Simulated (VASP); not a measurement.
# ScS under changes of volume

One of the cells (17.578 Å³/atom); the others are scaled copies at fixed shape and fractional positions:

```
CELL_PARAMETERS angstrom
0.00000 2.60011 2.60011
2.60011 0.00000 2.60011
2.60011 2.60011 0.00000
ATOMIC_POSITIONS crystal
Sc 0.50000 0.50000 0.50000
S 0.00000 0.00000 0.00000
```

| Quantity | Value |
| --- | --- |
| Program | VASP 6.6.1 |
| Functional | PBE |
| Potentials or basis | VASP PAW PBE potentials, release 64 (Sc_sv, S) |
| Cutoff | 520 eV |
| k mesh | 9 × 9 × 9 |
| Occupations | fermi-dirac, width 0.05 eV |
| Spin | no spin polarisation |

```csv
volume (Å³/atom),energy over the lowest point (meV/atom),pressure (GPa)
16.199,52.48,11.4
16.544,31.04,8.5
16.889,?,?
17.578,0.61,1.2
17.923,0.00,-0.7
18.267,3.38,-2.5
```

What does the run at 16.889 Å³/atom give?

Energy over the lowest point 15.64 meV/atom; pressure 5.8 GPa.

Worked out: A Birch-Murnaghan fit of order 3 (a polynomial in V^(-2/3)) to the other rows has its minimum at 17.80 Å³/atom with B0 = V·E''(V) = 100 GPa and B' = 4.2. It gives 15.63 meV/atom at 16.889 Å³/atom, against the run's 15.64, and -dE/dV = 5.9 GPa, against 5.8.

Energies are extrapolated to zero smearing.

Cost: 6 timed runs behind this (PBE equation of state; inputs of 2 atoms) took 17 to 21 s of wall time each (median 18 s), on one MPI rank of Intel Xeon Platinum 8488C (Sapphire Rapids). Launch command: `mpirun -np 1 vasp_std > vasp.out`. The hosts were shared with other jobs, which can slow a run.
